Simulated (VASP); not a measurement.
# CaF₂: G0W0 on PBE, by k mesh and long-wave term of the screening

CaF₂, Fm-3m (no. 225), 3 atoms in the cell. PBE, GW; PAW potentials Ca_sv_GW, F_GW (PBE set).

| k mesh | Long-wave term of the screening | Quasiparticle gap on the mesh (eV) | Gap of the starting point on the mesh (eV) | Quasiparticle gap at the zone centre (eV) | Starting gap at the zone centre (eV) | Correction of the gap between the band edges on the mesh (eV) | Time (s) |
|---|---|---|---|---|---|---|---|
| 2 × 2 × 2 | perturbation theory (k.p) | 10.33 | 7.27 | 10.66 | 7.53 | 3.06 | 12 |
| 2 × 2 × 2 | finite differences along k (LPEAD) | 10.52 | 7.27 | 10.85 | 7.53 | 3.25 | 13 |
| 3 × 3 × 3 | perturbation theory (k.p) | 10.53 | 7.45 | 10.67 | 7.55 | 3.09 | 25 |
| 3 × 3 × 3 | finite differences along k (LPEAD) | 10.55 | 7.45 | 10.69 | 7.55 | 3.10 | 22 |
| 4 × 4 × 4 | perturbation theory (k.p) | ? | ? | ? | ? | ? | 54 |
| 4 × 4 × 4 | finite differences along k (LPEAD) | 10.35 | 7.29 | 10.66 | 7.55 | 3.06 | 60 |

What would be expected in the open row?

Answer: Quasiparticle gap on the mesh (eV): 10.35, Gap of the starting point on the mesh (eV): 7.29, Quasiparticle gap at the zone centre (eV): 10.66, Starting gap at the zone centre (eV): 7.55, Correction of the gap between the band edges on the mesh (eV): 3.06.

Limits: rows 1, 2, 5, 6: the gaps are those between levels on the mesh, so a band edge that lies off it isn't seen; rows 3, 4: the gaps are those between levels on the mesh, so a band edge that lies off it isn't seen; an odd mesh misses the points of the zone boundary, where band edges often lie.

## Input of the first row

INCAR.step1:
```
PREC = Accurate
ENCUT = 600
ISMEAR = 0
SIGMA = 0.05
LASPH = T
LREAL = F
GGA = PE
ALGO = Normal
EDIFF = 1E-8
NELM = 150
LWAVE = T
LCHARG = F
```

INCAR.step2, as INCAR.step1 but for:
```
- ALGO = Normal
- NELM = 150
+ ALGO = Exact
+ NELM = 1
+ ISTART = 1
+ NBANDS = 120
+ LOPTICS = T
```

INCAR.step3:
```
PREC = Accurate
ENCUT = 600
ISMEAR = 0
SIGMA = 0.05
LASPH = T
LREAL = F
GGA = PE
ALGO = EVGW0
NBANDS = 120
NBANDSGW = 16
ENCUTGW = 130
NOMEGA = 50
PRECFOCK = Fast
ISTART = 1
LWAVE = F
LCHARG = F
NELMGW = 1
OMEGAMAX = 20
```

KPOINTS:
```
k-points
0
Gamma
  2 2 2
```

POSCAR:
```
CaF2
1.0
    0.0000000000      2.7310000000      2.7310000000
    2.7310000000      0.0000000000      2.7310000000
    2.7310000000      2.7310000000      0.0000000000
Ca F
1 2
Direct
    0.0000000000      0.0000000000      0.0000000000
    0.7500000000      0.7500000000      0.7500000000
    0.2500000000      0.2500000000      0.2500000000
```

Commands (each step's output is kept before the next begins):
```
cat potpaw_PBE.64/Ca_sv_GW/POTCAR potpaw_PBE.64/F_GW/POTCAR > POTCAR
cp INCAR.step1 INCAR
mpirun -np 4 vasp_std > vasp.out
cp INCAR.step2 INCAR
mpirun -np 4 vasp_std > vasp.out
cp INCAR.step3 INCAR
mpirun -np 4 vasp_std > vasp.out
```

Changes of the last row against the first:
```
(step 1)
+ KPAR = 4
(step 2)
+ LPEAD = True
+ KPAR = 4
(step 3)
+ KPAR = 4
(KPOINTS)
-  2 2 2
+  4 4 4
```

VASP 6.6.1 took 12 s on 4 cores (Intel Xeon Platinum 8488C (Sapphire Rapids)), a shared host.
